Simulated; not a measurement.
## MgTe: the effect of functional

The system is MgTe.

```
Te Mg
1.0
     4.60865    0.00000    0.00000
    -2.30432    3.99121    0.00000
     0.00000    0.00000    7.47376
Te Mg
2 2
Cartesian
  2.3043 1.3304 6.6143
  0.0000 2.6608 2.8774
  2.3043 1.3304 3.7369
  0.0000 2.6608 0.0000
```

The cell isn't the ideal one: volume scaled by 1.06.

Alike in all runs:

```yaml
Program: an electronic-structure code
Task: single point
Potentials_or_basis: built-in PAW
k_mesh: 7 × 7 × 4
Occupations: fermi-dirac, width 0.05 eV
Spin: no spin polarisation
```

Task: One run gave: gap on the mesh 2.99 eV; pressure -0.6 GPa; largest force 0.21 eV/Å. Which functional did it use?
A. LDA
B. PBEsol
C. r2SCAN

Result: C.

```csv
functional,cutoff,gap on the mesh (eV),pressure (GPa),largest force (eV/Å)
PBEsol,420 eV (not typed: the program's choice for these potentials),2.18,-1.0,0.19
r2SCAN,500 eV (not typed: the program's choice for these potentials),2.99,-0.6,0.21
LDA,420 eV (not typed: the program's choice for these potentials),2.06,-2.1,0.19
```

Caveats: odd divisions of the mesh miss points on the zone boundary, where band edges often lie, so the gap on the mesh can be too wide; spin-orbit coupling is left out, which moves the levels of the heavy elements; the PAW data sets come from PBE, with cores solved anew for the run's functional, which leaves a small shift of forces and pressure.

Runs at the PBE level aren't shown here.

Wall-clock times with 4 atoms in the input: LDA single point, 7.2 s; PBEsol single point, 8.5 s; r2SCAN single point, 21 s. They ran on one thread of Intel Xeon at 2.3 GHz. Launch command: `dft run input.yaml --threads 1 --pin off --max-ram 3584MiB --backend cpu --events-out ev --progress --plain --runs-dir out`. Each time covers all that its run computed. The hosts were shared with other jobs. The program was a development build.
